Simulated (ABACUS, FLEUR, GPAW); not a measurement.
# PBEsol equilibrium volume of 10 crystals in 3 set-ups

The same calculation (PBEsol, Γ-centred k mesh with a spacing near 0.25 Å⁻¹, Fermi-Dirac smearing of 0.05 eV, no spin-orbit coupling) was run on each cell with:

- A: ABACUS, PseudoDojo NC SR 0.4.1 PBEsol standard, cutoffs 857 to 1333 eV
- B: GPAW, PAW data sets generated for this functional, cutoffs 600 to 800 eV
- C: FLEUR, all-electron

Volumes are energy minima over scaled cells at fixed shape and fractions. Not every cell is the stable form of its formula. Spin polarisation and spin-orbit coupling are off unless named. Started with parallel moments: NiSi2, Co.

```tsv
crystal	A (Å³/atom)	B (Å³/atom)	C (Å³/atom)
ZnO (P6_3mc, 4 atoms)	11.735	11.781	11.770
NiSi2 (Fm-3m)	13.086	?	13.088
BiTeBr (P3m1, 3 atoms)	35.607	?	35.560
PbTe (Fm-3m)	33.445	33.196	33.437
AuAl2 (Fm-3m)	17.991	18.076	18.013
SbAs (R3m, 2 atoms)	25.908	25.815	25.875
Co (P6_3/mmc, 4 atoms)	10.415	10.511	10.407
TiClO (Pmmn, 6 atoms)	16.834	16.966	16.857
PtS2 (P-3m1, 3 atoms)	19.018	19.052	19.047
CsPbCl3 (Pm-3m)	35.454	?	35.435
```

Problem. Estimate what B gave in the places left open.

Solution. In the rows shown B lies +0.09 % from the all-electron result in the median. The runs gave NiSi2 13.199 Å³/atom (+0.85 %); BiTeBr 35.474 Å³/atom (-0.24 %); CsPbCl3 35.329 Å³/atom (-0.30 %). The figures use the values as printed, and the reference carries errors of its own.

Wall-clock times with 2 to 6 atoms in the input, where recorded: PBEsol equation of state in GPAW (10 runs), 76 s to 17 min each on 1 to 4 threads or MPI ranks. They ran on various AMD EPYC, Arm Neoverse and Intel Xeon processors. The times give a sense of scale. The hosts were shared with other jobs.
